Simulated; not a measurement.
## TiPd: a vibration from a frozen displacement

All numbers below come from an electronic-structure code, DFT r2SCAN, scalar-relativistic, plane waves, PAW. The runs took a 500 eV cutoff, a Γ-centred 16×16×16 mesh and Gaussian smearing (0.15 eV). No spin polarisation. Energies are free energies at this smearing, counted from the undisturbed cell; pressure is positive in compression.

Zero of the scan (as given, not relaxed at this level; it stands at -3.6 GPa, and it needn't be the usual structure):

```
CELL_PARAMETERS angstrom
3.18000 0.00000 0.00000
0.00000 3.18000 0.00000
0.00000 0.00000 3.18000
ATOMIC_POSITIONS crystal
Ti 0.50000 0.50000 0.50000
Pd 0.00000 0.00000 0.00000
```

Every Ti atom is moved by x along the Cartesian unit vector (-0.577, -0.577, -0.577); the cell and all other atoms stay fixed. The cell's volume is 32.16 Å³; the moved atoms weigh 47.867 u together and the others 106.420 u. Some rows repeat others by symmetry and weren't run.

| x (Å) | ΔE (meV/cell) | total force on the moved atoms along the move (eV/Å) | pressure (GPa) |
| --- | --- | --- | --- |
| -0.1000 | 14.77 | 0.2965 | -3.1714 |
| -0.0875 | 11.30 | 0.2589 | -3.2774 |
| -0.0750 | 8.30 | 0.2217 | -3.3692 |
| -0.0625 | 5.76 | 0.1845 | -3.4468 |
| -0.0500 | 3.68 | 0.1474 | -3.5102 |
| -0.0375 | 2.07 | 0.1105 | -3.5595 |
| -0.0250 | 0.92 | 0.0736 | -3.5947 |
| -0.0125 | 0.23 | 0.0369 | -3.6158 |
| 0.0000 | 0.00 | 0.0000 | -3.6228 |
| 0.0125 | 0.23 | -0.0369 | -3.6158 |
| 0.0250 | 0.92 | -0.0736 | -3.5947 |
| 0.0375 | 2.07 | -0.1105 | -3.5595 |
| 0.0500 | 3.68 | -0.1474 | -3.5102 |
| 0.0625 | 5.76 | -0.1845 | -3.4468 |
| 0.0750 | 8.30 | -0.2217 | -3.3692 |
| 0.0875 | 11.30 | -0.2589 | -3.2774 |
| 0.1000 | 14.77 | -0.2965 | -3.1714 |

Problem. What frequency belongs to this motion?

Solution. The force constant is k = −dF/dx = 2.951 eV/Å², from the parabola through x = -0.0125, 0 and 0.0125. In every cell the moved atoms swing against the rest, so the mass is μ = m₁m₂/(m₁ + m₂) = 33.016 u, and ν̃ = 521.5 cm⁻¹ × √(|k|/μ) = 156 cm⁻¹, at this cell's pressure of -3.6 GPa. To first order in x, and within 1 %, the force on every atom lies along the move and, within each of the two groups, in proportion to the atom's mass, so this is itself a mode at the zone centre of this cell.

Problem. How far does the harmonic law reach?

Solution. At x = -0.100 Å, kx²/2 = 14.76 meV against the computed 14.77 meV (+0.1 %): the well is still close to harmonic there.

In a metal these slopes depend on the k mesh and the smearing.

Cost: 9 of the runs behind this (r2SCAN single point; inputs of 2 atoms) took 9 to 51 s of wall time each (median 50 s), on one thread of Arm Neoverse V1 or Arm Neoverse V2. Launch command: `dft run input.yaml --threads 1 --pin off --max-ram 2560MiB --backend cpu --events-out ev --progress --plain --runs-dir out`. The hosts were shared, so the times are rough. The program was a development build.
